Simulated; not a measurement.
Band structure of LiC

```xyz
4
Lattice="-1.8260 2.4156 2.7172 1.8260 -2.4156 2.7172 1.8260 2.4156 -2.7172" Properties=species:S:1:pos:R:3 pbc="T T T"
Li    0.0000    2.4156    1.2825
Li    1.8260    0.0000    1.4347
C     0.0000    0.6131    0.0000
C     0.0000    4.2181    0.0000
```

Atoms are numbered in the order listed.

The cell comes from COD entry 1521871, which wasn't checked; take it as a given geometry.

Computed with DFT, PBE, all-electron LAPW, scalar-relativistic.

Sampling and basis: a Γ-centred 12×12×12 k mesh, Fermi–Dirac smearing of 0.05 eV, basis error target 1 meV/atom, no spin polarisation.

Points in fractions of the reciprocal vectors of this cell: Γ (0, 0, 0), X (0.5, 0.5, -0.5), F2 (0.363, 0.637, -0.363), Σ0 (-0.363, 0.363, 0.363), Y0 (0.448, -0.448, 0.448), U0 (0.552, 0.448, -0.448). The path joins them by straight lines in the order Γ–X–F2–Σ0–Γ–Y0–U0–X–Γ; legs that retrace an earlier one aren't tabulated. Energies are in eV from the top of the valence band.

Problem. List the levels at X between -8 and 6 eV.

Solution. -3.78, -2.13, -1.17, -0.82.

Problem. List the levels at Γ between -8 and 6 eV.

Solution. -2.11, -1.83, -0.50, -0.37, 3.52.

Problem. List the levels at F2 between -8 and 6 eV.

Solution. -3.36, -1.98, -1.90, -0.64.

Problem. What is the band gap?

Solution. 3.52 eV.

Kohn–Sham gaps of semilocal functionals usually fall short of measured ones.

Time and hardware: the run behind this (4 atoms in its input) took 2.6 min (wall time) on one thread of Arm Neoverse V2, with a peak memory of 1.9 GiB. Command: `dft run input.yaml --threads 1 --pin off --max-ram 4096MiB --backend cpu --events-out ev --progress --plain --runs-dir out`. The host was shared, and the program was a development build.
